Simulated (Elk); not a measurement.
KBr: Fourier components of the all-electron density

```xyz
2
Lattice="4.0435 0.0000 0.0000 0.0000 4.0435 0.0000 0.0000 0.0000 4.0435" Properties=species:S:1:pos:R:3 pbc="T T T"
K     0.0000    0.0000    0.0000
Br    2.0217    2.0217    2.0217
```

Atom numbers follow the list: K1, Br2.

Conventional cell: a = 4.043 Å, b = 4.043 Å, c = 4.043 Å, α = 90.00°, β = 90.00°, γ = 90.00°. Around K (atom 1) lie 8 Br at 3.50 Å. Around Br (atom 2) lie 8 K at 3.50 Å.

Structure from Materials Project entry mp-570891 (possibly hypothetical), not relaxed further.

Theory: DFT, PBE, all-electron APW+lo, Dirac cores, scalar-relativistic bands in Elk 11.2.3 with local patches.

The runs use a Γ-centred 7×7×7 k mesh, Fermi–Dirac smearing of 0.0272 eV, R·Kmax = 8 on the mean sphere radius, lmax = 10, no spin polarisation; local orbitals for empty d or f shells were added to the species files; no run of a second program bears this one out, and levels, gaps and moments can depend on Elk's basis and start.

|F| is in electrons for the cell listed above (2 atoms), for atoms at rest (no thermal factor, no anomalous dispersion); h k l refer to that cell's reciprocal vectors, one member of each set of equal d and |F|.

| h k l | count | d (Å) | sin θ/λ (1/Å) | F modulus (e) |
| --- | --- | --- | --- | --- |
| 0 1 0 | 6 | 4.0435 | 0.124 | 15.55 |
| 0 1 -1 | 12 | 2.8592 | 0.175 | 43.49 |
| 1 -1 -1 | 8 | 2.3345 | 0.214 | ? |
| 2 0 0 | 6 | 2.0217 | 0.247 | 38.05 |
| 1 0 2 | 24 | 1.8083 | 0.277 | 13.03 |
| 2 -1 -1 | 24 | 1.6508 | 0.303 | ? |
| 2 -2 0 | 12 | 1.4296 | 0.350 | ? |
| 2 1 -2 | 24 | 1.3478 | 0.371 | 12.09 |
| 3 0 0 | 6 | 1.3478 | 0.371 | 12.08 |
| 3 0 1 | 24 | 1.2787 | 0.391 | 30.28 |
| 3 1 -1 | 24 | 1.2192 | 0.410 | 11.63 |
| 2 2 2 | 8 | 1.1673 | 0.428 | 28.75 |
| 0 2 3 | 24 | 1.1215 | 0.446 | 11.16 |
| 2 -3 -1 | 48 | 1.0807 | 0.463 | 27.46 |
| 0 0 4 | 6 | 1.0109 | 0.495 | 26.34 |
| 0 4 -1 | 24 | 0.9807 | 0.510 | 10.23 |
| 3 2 2 | 24 | 0.9807 | 0.510 | 10.23 |
| 3 3 0 | 12 | 0.9531 | 0.525 | 25.35 |
| 1 1 -4 | 24 | 0.9531 | 0.525 | 25.35 |
| 3 1 -3 | 24 | 0.9276 | 0.539 | 9.78 |

Problem. Fill in the row 2 -2 0.

Solution. |F| = 32.18 e.

Problem. Fill in the row 2 -1 -1.

Solution. |F| = 34.64 e.

Problem. Fill in the row 1 -1 -1.

Solution. |F| = 13.77 e.

Problem. What is F(000)?

Solution. The number of electrons in the cell, 54.

The Elk run behind this (2 atoms in its input) took 45 s on one thread of Intel Xeon Platinum 8488C (Sapphire Rapids). Launch command: `OMP_NUM_THREADS=1 elk`. The host was shared with other jobs.
